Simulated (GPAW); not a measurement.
The system is SiC (Moissanite 3C).

```
Si C
1.0
     0.00000    2.17900    2.17900
     2.17900    0.00000    2.17900
     2.17900    2.17900    0.00000
Si C
1 1
Direct
  0.00000 0.00000 0.00000
  0.75000 0.75000 0.75000
```

Base run:

| Quantity | Value |
| --- | --- |
| Program | GPAW 26.7.0 |
| Functional | PBE |
| Potentials or basis | JTH PAW 2.0, PBE |
| Cutoff | 800 eV |
| Basis | pw |
| k mesh | 10 × 10 × 10 |
| Occupations | fermi-dirac, width 0.05 eV |
| Spin | no spin polarisation |

Its results: band gap on the k mesh 1.36 eV, indirect (least direct gap 4.57 eV); pressure 2.3 GPa.

The run is repeated on the same cell with these changes: functional from PBE to OLYP; potentials or basis from JTH PAW 2.0, PBE to PAW data sets generated in the run's folder for this functional. What comes out?

Band gap on the k mesh 1.40 eV, indirect (least direct gap 4.60 eV); pressure 3.2 GPa.

Caveats: the program truncates these outside data sets (some runs).

Wall time of the runs with 2 atoms in the input: OLYP band structure, 29 s; PBE band structure, 93 s. They ran on one thread of Arm Neoverse V1. The times give a sense of scale, and aren't a controlled comparison. The hosts were shared, so the times are rough.
